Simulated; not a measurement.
Crystal: MgI2.

```
I Mg
1.0
     4.14000    0.00000    0.00000
    -2.07000    3.58535    0.00000
     0.00000    0.00000    6.88000
I Mg
2 1
Direct
  0.66667 0.33333 0.75000
  0.33333 0.66667 0.25000
  0.00000 0.00000 0.00000
```

Base run:

```yaml
Program: an electronic-structure code
Functional: LDA
Potentials_or_basis: all-electron LAPW, scalar-relativistic
Cutoff: 154 eV
Density_cutoff: 614 eV
Basis_error_allowed: 0.002 eV/atom
k_mesh: 8 × 8 × 4
Occupations: fermi-dirac, width 0.05 eV
Spin: no spin polarisation
```

Its results: band gap on the k mesh 3.33 eV, indirect (least direct gap 3.37 eV); pressure -2.0 GPa; largest force 0.373 eV/Å.

Task: After a change of settings the same cell gave: band gap on the k mesh 4.12 eV, indirect (least direct gap 4.47 eV); pressure 0.1 GPa; largest force 0.301 eV/Å. Which change was it?
A. functional from LDA to PBEsol; basis error allowed from 0.002 eV/atom to 0.001 eV/atom
B. functional from LDA to r2SCAN
C. functional from LDA to PBE
D. functional from LDA to PBE; basis error allowed from 0.002 eV/atom to 0.001 eV/atom

Result: B.

r2SCAN gives the wider gap, since meta-GGAs in the generalised Kohn-Sham scheme recover part of the derivative discontinuity.

Caveats: spin-orbit coupling is left out, which moves the levels of the heavy elements; the cell's inner coordinates are idealised or old, which leaves forces on the atoms.

Not every run made on this cell is shown here.

Wall time of the runs with 3 atoms in the input: PBEsol single point, 6 s; PBE single point, 8.2 s; PBE band structure, 26 s; PBEsol band structure, 26 s; LDA band structure, 26 s; r2SCAN band structure, 32 s. They ran on 2 threads of various Arm Neoverse and Intel Xeon processors. The times give a sense of scale, and aren't a controlled comparison. The hosts were shared with other jobs. The program was a development build.
